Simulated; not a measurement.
## Sensitivity of the gradients in SiO2 to the input

Cell: an entry of the Crystallography Open Database (COD; perhaps a calculated or model structure), ions relaxed with PBE at fixed cell.

```cif
data_structure
_symmetry_space_group_name_H-M 'P 1'
_symmetry_Int_Tables_number 1
_cell_length_a 7.0900
_cell_length_b 7.2200
_cell_length_c 7.3000
_cell_angle_alpha 90.000
_cell_angle_beta 90.000
_cell_angle_gamma 90.000
_cell_volume 373.69
loop_
_atom_site_label
_atom_site_type_symbol
_atom_site_fract_x
_atom_site_fract_y
_atom_site_fract_z
_atom_site_occupancy
Si1 Si 0.50014 0.49964 0.46047 1
Si2 Si 0.99986 0.50036 0.96047 1
Si3 Si 0.49986 0.99964 0.03953 1
Si4 Si 0.00014 0.00036 0.53953 1
Si5 Si 0.70823 0.75035 0.74955 1
Si6 Si 0.79177 0.24965 0.24955 1
Si7 Si 0.29177 0.25035 0.75045 1
Si8 Si 0.20823 0.74965 0.25045 1
O9 O 0.57682 0.67010 0.58529 1
O10 O 0.92318 0.32990 0.08529 1
O11 O 0.42318 0.17010 0.91471 1
O12 O 0.07682 0.82990 0.41471 1
O13 O 0.16572 0.08022 0.67152 1
O14 O 0.33428 0.91978 0.17152 1
O15 O 0.83428 0.58022 0.82848 1
O16 O 0.66572 0.41978 0.32848 1
O17 O 0.07563 0.66999 0.08678 1
O18 O 0.42437 0.33001 0.58678 1
O19 O 0.92437 0.16999 0.41322 1
O20 O 0.57563 0.83001 0.91322 1
O21 O 0.66630 0.07890 0.17097 1
O22 O 0.83370 0.92110 0.67097 1
O23 O 0.33370 0.57890 0.32903 1
O24 O 0.16630 0.42110 0.82903 1
```

Atom numbers follow the list; atoms alike are taken as one site, whose name carries the number of the first.

Reference run. Computed with an electronic-structure code: DFT, PBE, plane waves and PAW, scalar-relativistic, 420 eV cutoff, Γ-centred 3×3×3 k-points, Fermi–Dirac smearing 0.02 eV.

Task: The input is changed as follows: `hamiltonian.pseudopotentials`: {kind: paw} → {kind: paw, source: jth}. What happens to V_zz (10²¹ V/m²) and η?

Result: 

```
site  atom  V_zz reference  η reference  V_zz changed  η changed
 Si1     1            0.54         0.17          0.59       0.20
 Si5     5            0.39         0.89         -0.42       0.99
  O9     9           10.05         0.09          9.77       0.10
 O13    13           10.05         0.12          9.77       0.13
 O21    21           10.04         0.12          9.76       0.13
```

The largest change of V_zz along a kept axis is on O13, from 10.05 to 9.77. In per cent, |V_zz| changes by +10 on Si, -3 on O (all sites that start above 0.5). On Si5 the largest principal value lies along another axis in the second run, so the two V_zz can't be compared directly. The cutoff that the program takes moves with it, from 420 to 1380 eV. The changed run reads another set of PAW files. New warnings: radial quadrature taken.

On the reference run: The database positions were far from equilibrium, so the relaxed structure may not be the compound's real one.

Timing: of two timed runs behind this (inputs of 24 atoms), the shorter took 2.4 min of wall time and the longer 2.5 min, on one thread of Intel Xeon 6975P-C (Granite Rapids). Launch command: `dft run input.yaml --threads 1 --pin off --max-ram 3072MiB --backend cpu --events-out ev --progress --plain --runs-dir out`. The hosts were shared, and the program was a development build.
